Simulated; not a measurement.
# Relaxing zirconium (hcp)

Level of theory: DFT, PBEsol, plane waves (420 eV) with PAW, scalar-relativistic. (PAW data from PBE, frozen cores regenerated.)

k-point mesh 11×11×6, Fermi-Dirac smearing 0.05 eV, starting moments 1.00 ×2 μB. Cell and atoms relax.

Starting structure:

```cif
data_structure
_symmetry_space_group_name_H-M 'P 1'
_symmetry_Int_Tables_number 1
_cell_length_a 3.2320
_cell_length_b 3.2320
_cell_length_c 5.1470
_cell_angle_alpha 90.000
_cell_angle_beta 90.000
_cell_angle_gamma 120.000
_cell_volume 46.56
loop_
_atom_site_label
_atom_site_type_symbol
_atom_site_fract_x
_atom_site_fract_y
_atom_site_fract_z
_atom_site_occupancy
Zr1 Zr 0.33333 0.66667 0.25000 1
Zr2 Zr 0.66667 0.33333 0.75000 1
```

Question: What cell does the relaxation end in?

Answer: P6_3/mmc with a = 3.188 Å, c = 5.102 Å (c/a = 1.601); 22.45 Å³ per atom against 23.28 at the start (-3.6 %).

Question: How much energy does the relaxation gain?

Answer: 9.0 meV per atom.

Path of the relaxation (the plane waves are chosen anew near the end, which can shift the energy a little):

```json
{"step": "0", "E − E(final) (meV/atom)": "8.95", "V (Å³/atom)": "23.281", "P (GPa)": "-3.36", "max force (eV/Å)": "0.000"}
{"step": "1", "E − E(final) (meV/atom)": "-0.04", "V (Å³/atom)": "22.491", "P (GPa)": "-0.15", "max force (eV/Å)": "0.000"}
{"step": "2", "E − E(final) (meV/atom)": "-0.07", "V (Å³/atom)": "22.453", "P (GPa)": "0.01", "max force (eV/Å)": "0.000"}
{"step": "3", "E − E(final) (meV/atom)": "0.00", "V (Å³/atom)": "22.453", "P (GPa)": "0.01", "max force (eV/Å)": "0.000"}
```

Question: Which magnetic state does it end in?

Answer: non-magnetic.

The PBEsol relaxation behind this (2 atoms in its input) took 7.2 s on 4 threads (processor not recorded). The program was a development build.
